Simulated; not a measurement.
# TaSe2 (R3m): convergence with smearing width

Aim: find how far smearing width must go before the results for TaSe2 settle, at PBE. This setting moves, with any that are tied to it; all else stays.

Everything below comes from runs of the program. Logs are shortened: lines on timing, memory, paths and dates and some standing lists are left out, and cuts for length are marked.

## (1) Starting point

Symmetry: R3m, No. 160, trigonal system. The conventional cell has a = 3.472 Å, b = 3.472 Å, c = 20.218 Å, α = 90.00°, β = 90.00°, γ = 120.00°. Ta (site symmetry 3m) is surrounded by 6 Se at 2.60 to 2.61 Å. Se (site symmetry 3m) has 3 Ta at 2.61 Å as nearest neighbours. Se (site symmetry 3m) is surrounded by 3 Ta at 2.60 Å.

Measurements of this composition are mostly on another form, of space group No. 194.

## (2) With smearing width 0.3 eV

input.yaml

```yaml
crystal:
  lattice:
    - [1.7359040624, 1.0022246777, 6.73926787]
    - [-1.7359040624, 1.0022246777, 6.73926787]
    - [0.0, -2.0044493554, 6.73926787]
  atoms:
    - { symbol: Ta, position: [0.99993793, 0.99993793, 0.99993793] }
    - { symbol: Se, position: [0.58417106, 0.58417106, 0.58417106] }
    - { symbol: Se, position: [0.74889101, 0.74889101, 0.74889101] }
hamiltonian:
  xc: pbe
  pseudopotentials: { kind: paw }
kpoints:
  mp_grid: { grid: [8, 8, 8] }
scf:
  occupations: { method: gaussian, width: 0.3 }
output:
  forces: true
  stress: true
  eigenvalues: true
```

Potentials or basis: built-in PAW.

Launch:

```
dft run input.yaml --threads 2 --pin off --max-ram 5632MiB --backend cpu --events-out ev --progress --plain --runs-dir out
```

Wall time 9 s (2 threads of Intel Xeon at 2.50GHz (Skylake/Cascade Lake), shared host); peak memory 0.4 GiB.

What came out:

```
Free energy            : -20872.9177 eV
Pressure               : 0.9 GPa
Largest force          : 0.162 eV/Å
Band gap on the k mesh : none (metal or under the smearing width)
```

## (3) With smearing width 0.2 eV

input.yaml: that of step 2 with these lines changed.

```diff
@@ -15,3 +15,3 @@
 scf:
-  occupations: { method: gaussian, width: 0.3 }
+  occupations: { method: gaussian, width: 0.2 }
 output:
```

Potentials or basis: built-in PAW.

Launch:

```
dft run input.yaml --threads 2 --pin off --max-ram 5632MiB --backend cpu --events-out ev --progress --plain --runs-dir out
```

It took 8.9 s on 2 threads of Intel Xeon at 2.50GHz (Skylake/Cascade Lake), shared host; peak memory 0.4 GiB.

Results:

```
Free energy            : -20872.8872 eV
Pressure               : 0.8 GPa
Largest force          : 0.157 eV/Å
Band gap on the k mesh : none (metal or under the smearing width)
```

## (4) With smearing width 0.15 eV

input.yaml: that of step 3 with these lines changed.

```diff
@@ -15,3 +15,3 @@
 scf:
-  occupations: { method: gaussian, width: 0.2 }
+  occupations: { method: gaussian, width: 0.15 }
 output:
```

Launch:

```
dft run input.yaml --threads 2 --pin off --max-ram 5632MiB --backend cpu --events-out ev --progress --plain --runs-dir out
```

Wall time 8.4 s (2 threads of Intel Xeon at 2.50GHz (Skylake/Cascade Lake), shared host); peak memory 0.4 GiB.

Results:

```yaml
Free_energy: -20872.8748 eV
Pressure: 0.8 GPa
Largest_force: 0.155 eV/Å
Band_gap_on_the_k_mesh: none (metal or under the smearing width)
```

## (5) With smearing width 0.1 eV

input.yaml: that of step 4 with these lines changed.

```diff
@@ -15,3 +15,3 @@
 scf:
-  occupations: { method: gaussian, width: 0.15 }
+  occupations: { method: gaussian, width: 0.1 }
 output:
```

Launch:

```
dft run input.yaml --threads 2 --pin off --max-ram 5632MiB --backend cpu --events-out ev --progress --plain --runs-dir out
```

Wall time 8.5 s (2 threads of Intel Xeon at 2.50GHz (Skylake/Cascade Lake), shared host); peak memory 0.4 GiB.

Results:

```
Free energy            : -20872.8652 eV
Pressure               : 0.8 GPa
Largest force          : 0.158 eV/Å
Band gap on the k mesh : none (metal or under the smearing width)
```

## (6) With smearing width 0.05 eV

input.yaml: that of step 5 with these lines changed.

```diff
@@ -15,3 +15,3 @@
 scf:
-  occupations: { method: gaussian, width: 0.1 }
+  occupations: { method: gaussian, width: 0.05 }
 output:
```

Potentials or basis: built-in PAW.

Launch:

```
dft run input.yaml --threads 2 --pin off --max-ram 5632MiB --backend cpu --events-out ev --progress --plain --runs-dir out
```

It took 9.3 s on 2 threads of Intel Xeon at 2.50GHz (Skylake/Cascade Lake), shared host; peak memory 0.4 GiB.

It converged, with:

```yaml
Free_energy: -20872.8586 eV
Pressure: 0.8 GPa
Largest_force: 0.170 eV/Å
Band_gap_on_the_k_mesh: none (metal or under the smearing width)
```

## (7) With smearing width 0.025 eV

input.yaml: that of step 6 with these lines changed.

```diff
@@ -15,3 +15,3 @@
 scf:
-  occupations: { method: gaussian, width: 0.05 }
+  occupations: { method: gaussian, width: 0.025 }
 output:
```

Launch:

```
dft run input.yaml --threads 2 --pin off --max-ram 5632MiB --backend cpu --events-out ev --progress --plain --runs-dir out
```

It took 8.5 s on 2 threads of Intel Xeon at 2.50GHz (Skylake/Cascade Lake), shared host; peak memory 0.4 GiB.

The run converged. Its results:

- Free energy: -20872.8565 eV
- Pressure: 0.8 GPa
- Largest force: 0.179 eV/Å
- Band gap on the k mesh: none (metal or under the smearing width)

## (8) With smearing width 0.01 eV

input.yaml: that of step 7 with these lines changed.

```diff
@@ -15,3 +15,3 @@
 scf:
-  occupations: { method: gaussian, width: 0.025 }
+  occupations: { method: gaussian, width: 0.01 }
 output:
```

Launch:

```
dft run input.yaml --threads 2 --pin off --max-ram 5632MiB --backend cpu --events-out ev --progress --plain --runs-dir out
```

It took 9.3 s on 2 threads of Intel Xeon at 2.50GHz (Skylake/Cascade Lake), shared host; peak memory 0.4 GiB.

The run converged. Its results:

```
Free energy            : -20872.8558 eV
Pressure               : 0.8 GPa
Largest force          : 0.183 eV/Å
Band gap on the k mesh : none (metal or under the smearing width)
```

## (9) With smearing width 0.005 eV

input.yaml: that of step 8 with these lines changed.

```diff
@@ -15,3 +15,3 @@
 scf:
-  occupations: { method: gaussian, width: 0.01 }
+  occupations: { method: gaussian, width: 0.005 }
 output:
```

Potentials or basis: built-in PAW.

Launch:

```
dft run input.yaml --threads 2 --pin off --max-ram 5632MiB --backend cpu --events-out ev --progress --plain --runs-dir out
```

Standard output:

```text
Warning: RAYON_NUM_THREADS=2 ignored (pool sized by the plan → 2); use --threads N
basis.fft_grid_basis auto: the FFT boxes are laid along the combinations [[1, 0, -1], [0, 1, -1], [0, 0, 1]] of the cell's own vectors, 3.472, 3.472 and 7.031 Å long. The dense box has 24×24×48 points. Along the cell's own vectors, as sized, it would have 48×48×48, 4.00 times as many. Of the 6 symmetry operations that the crystal satisfies within crystal.symmetry.tolerance (time reversal apart; of a slab, those that keep its plane) the dense box along the cell's own vectors carries 6, and the one as laid loses 4 of those. basis.fft_grid_basis: typed keeps the cell's own vectors: state it where this run's energies or levels are differenced outside the engine with another run's, or held beside a run that keeps those vectors.
Engine: dft, x86_64-unknown-linux-gnu
Pseudopotentials: kind: paw
Pseudopotential: Ta, paw, valence charge 13, recommended cutoff 420 eV (normal), Ta.paw
Pseudopotential: Se, paw, valence charge 16, recommended cutoff 420 eV (normal), Se.paw
Functional definition: PBE
  parameter kappa = 0.804
  parameter beta = 0.06672455060314922
  exchange = pbe_x(kappa = kappa, mu = beta*pi^2/3)
  correlation = pbe_c(beta = beta)
Crystal: 3 atoms, lattice volume = 70.348 Å³
Basis set: ecut = 420 eV, 1373 PW (Γ), FFT grids on a1−a3, a2−a3, a3, exchange–correlation on 48×48×96 points (8 copies of the dense FFT grid, shifted against one another)
Bands: 27, of which v1, the nominal top of the filled ones, is band 23 counted from 1 (22 counted from 0)
Symmetry: 6 space group operations
Space group: R3m (ITA 160), of the structure as read, at distance tolerance 4.1e-5 Å
k-points: 65 of 512 (time reversal used)
Non-local potential: Ta, projectors of the file, l = 0: 3, l = 1: 2, l = 2: 2, l = 3: 1
Non-local potential: Se, projectors of the file, l = 0: 2, l = 1: 2, l = 2: 3, l = 3: 1
PAW form: soft (Blöchl's): semilocal exchange-correlation on the pseudo side does not see the compensation charge
PAW one-centre angular grid: Ta, 590 points (default); XC on 64 Gauss nodes
PAW one-centre angular grid: Se, 590 points (default); XC on 64 Gauss nodes
Initial density: superposition of atomic densities (neutral atoms: chi_scale 0, normalization atom), corrected by the library's trained network
Initial wavefunctions: pseudopotential atomic-orbital guess
Functional: x = pbe(κ = 0.804, μ = 0.2195149727645171), c = pbe(β = 0.06672455060314922)
SCF iter   1: F=—  HF=-20872.850784 eV  |F-HF|=—  |Δ(HF+E_count)|=         —  Δρ=3.75e-3  dr2=1.44e-2  ethr=1.77e-3  ⟨swp⟩=6.4  Hψ=7550  notcnv=0
preconditioner: auto → LDOS  [insulator: Δε(μ)=0.021 eV  Ē_g=8.269 eV  σ=0.005 eV  W_gap=0.51  n_scr=22 (ndim 8)  ℏωp=18.3 eV  f_vac=0.103  D(μ)=8.73/eV (n_scr^D=136)  ε∞_Penn≈5.9  β→1.0]
SCF iter   2: F=—  HF=-20872.856054 eV  |F-HF|=—  |Δ(HF+E_count)|=   5.27e-3  Δρ=1.54e-3  dr2=3.73e-3  ethr=3.19e-5  ⟨swp⟩=2.0  Hψ=2896  notcnv=0  defer=31
SCF iter   3: F=—  HF=-20872.856134 eV  |F-HF|=—  |Δ(HF+E_count)|=   7.94e-5  Δρ=1.10e-3  dr2=3.10e-3  ethr=8.29e-6  ⟨swp⟩=2.8  Hψ=3076  notcnv=0  defer=31
SCF iter   4: F=—  HF=-20872.855757 eV  |F-HF|=—  |Δ(HF+E_count)|=   3.77e-4  Δρ=6.34e-4  dr2=6.69e-4  ethr=6.88e-6  ⟨swp⟩=2.1  Hψ=2122  notcnv=0  defer=31
SCF iter   5: F=—  HF=-20872.855715 eV  |F-HF|=—  |Δ(HF+E_count)|=   4.17e-5  Δρ=1.64e-4  dr2=2.99e-5  ethr=1.49e-6  ⟨swp⟩=2.0  Hψ=2357  notcnv=0  defer=31
SCF iter   6: F=—  HF=-20872.855709 eV  |F-HF|=—  |Δ(HF+E_count)|=   6.37e-6  Δρ=6.89e-5  dr2=2.53e-6  ethr=6.64e-8  ⟨swp⟩=2.0  Hψ=3136  notcnv=0  defer=31
SCF iter   7: F=—  HF=-20872.855710 eV  |F-HF|=—  |Δ(HF+E_count)|=   1.73e-6  Δρ=2.61e-5  dr2=3.06e-7  ethr=5.62e-9  ⟨swp⟩=2.0  Hψ=3122  notcnv=0  defer=31
SCF iter   8: F=-20872.855711 eV  HF=-20872.855711 eV  |F-HF|=2.47e-8  |Δ(HF+E_count)|=   4.92e-7  Δρ=6.98e-6  dr2=2.71e-8  ethr=2.22e-10  ⟨swp⟩=7.4  Hψ=7696  notcnv=0
SCF 1 converged in 8 iterations: F = -20872.855711 eV  dr2 = 2.71e-8
SCF converged after 8 iterations
Free energy (F): -20872.855711 eV
Harris-Foulkes:  -20872.855711 eV  (|F-HF|=2.47e-8)
Internal energy: -20872.855605 eV  (E = F + TS)
E sigma→0 (E₀):  -20872.855658 eV
Entropy (-TS):   -0.000106 eV (-0.035 meV/atom)
Fermi energy:    10.088903 eV
--- Per-component energies (eV) ---
  E_band       = -918.215739
  E_kinetic    = 603.090182
  E_local      = -6044.465096  (includes V_loc(G=0)·N_el)
  E_nonlocal   = -1177.394017
  E_hartree    = 2888.214840
  E_xc         = -427.331514
  E_vxc        = -401.001936  (∫ρ·V_xc dr)
  E_paw        = -12219.004704  (= ΣΔE_a)
  E_vpaw       = 325.129559  (= ΣTr[D̂ρ^β])
  E_aug_tail   = -0.001000  (compensation charges beyond the density's cutoff)
  E_ewald      = -4495.964298
  E_smearing   = -0.000106  (= −TS)
  E_closure    = -0.000000  (closes the sum)
  Σ components = -20872.855711   (vs F -20872.855711, Δ=0.00e0)
--- Forces (eV/Å), atoms counted from 1 ---
  atom   1  Ta     0.00000000     0.00000000    -0.00620935
  atom   2  Se    -0.00000000     0.00000000    -0.17740321
  atom   3  Se     0.00000000     0.00000000     0.18347628
  max |Σ_I F_I| component: 1.36e-4 eV/Å
--- Stress (GPa, compression-positive) ---
        0.192957       0.000000       0.000000
        0.000000       0.192957       0.000000
        0.000000       0.000000       1.900798
  P = ⅓ Tr σ = 0.7622 GPa (7.622 kbar)
--- Band table (eV; the first three rows and the last of 65) ---
  k-point 0: bands = ["-57.9966", "-37.0655", "-37.0655", "-37.0608", "-37.0608", "-37.0435", "-37.0435", "-37.0375", "-37.0375", "-37.0334", "-37.0267", "-24.4764", "-24.4310", "-24.4310", "-3.9974", "-2.6037", "4.2828", "8.1187", "8.1187", "9.1581", "9.1581", "9.6055", "10.5291", "13.2281", "13.2281", "13.4453", "13.4453"]
  k-point 1: bands = ["-57.9955", "-37.0655", "-37.0652", "-37.0608", "-37.0605", "-37.0436", "-37.0435", "-37.0376", "-37.0375", "-37.0333", "-37.0265", "-24.4704", "-24.4597", "-24.4376", "-3.8070", "-2.5340", "4.5470", "7.4527", "8.2890", "8.4246", "8.8230", "9.6706", "10.4890", "12.7870", "13.1888", "13.2668", "13.6158"]
  k-point 2: bands = ["-57.9929", "-37.0655", "-37.0644", "-37.0607", "-37.0597", "-37.0438", "-37.0436", "-37.0379", "-37.0376", "-37.0329", "-37.0261", "-24.5282", "-24.4560", "-24.4534", "-3.3042", "-2.3515", "5.1851", "6.2290", "7.2747", "8.1968", "8.6957", "9.2663", "10.0120", "12.5498", "13.0297", "13.6938", "14.2714"]
  k-point 64: bands = ["-57.9966", "-37.0655", "-37.0655", "-37.0608", "-37.0608", "-37.0435", "-37.0435", "-37.0375", "-37.0375", "-37.0334", "-37.0267", "-24.4764", "-24.4310", "-24.4310", "-3.8560", "-2.8414", "5.0577", "7.7401", "8.1004", "8.1004", "9.1921", "9.1921", "11.2818", "13.2955", "13.2955", "13.3437", "13.3437"]
```

It took 9.9 s on 2 threads of Intel Xeon at 2.50GHz (Skylake/Cascade Lake), shared host; peak memory 0.4 GiB.

What came out:

| Property | Result |
| --- | --- |
| Free energy | -20872.8557 eV |
| Pressure | 0.8 GPa |
| Largest force | 0.183 eV/Å |
| Band gap on the k mesh | none (metal or under the smearing width) |

## (10) Summary

```csv
smearing width,"energy less the tightest run, at zero smearing (meV/atom)",pressure (GPa),largest force (eV/Å),SCF cycles,CPU time (s),peak memory (GiB)
0.3 eV,-3.87,0.89,0.162,6,16,0.4
0.2 eV,-1.50,0.85,0.157,6,16,0.4
0.15 eV,-0.82,0.82,0.155,6,16,0.4
0.1 eV,-0.52,0.80,0.158,6,16,0.4
0.05 eV,-0.11,0.78,0.170,7,18,0.4
0.025 eV,-0.01,0.77,0.179,7,16,0.4
0.01 eV,-0.01,0.76,0.183,7,17,0.4
0.005 eV,0.00,0.76,0.183,8,19,0.4
```

Against the tightest run, the energy stays within 1 meV/atom from 0.15 eV on; the pressure stays within 0.1 GPa from 0.2 eV on; the largest force stays within 0.005 eV/Å from 0.025 eV on. Narrower smearing needs a denser k mesh, so at a fixed mesh the narrowest width isn't the most accurate. The tightest run that finished is the yardstick and may itself not be fully converged.
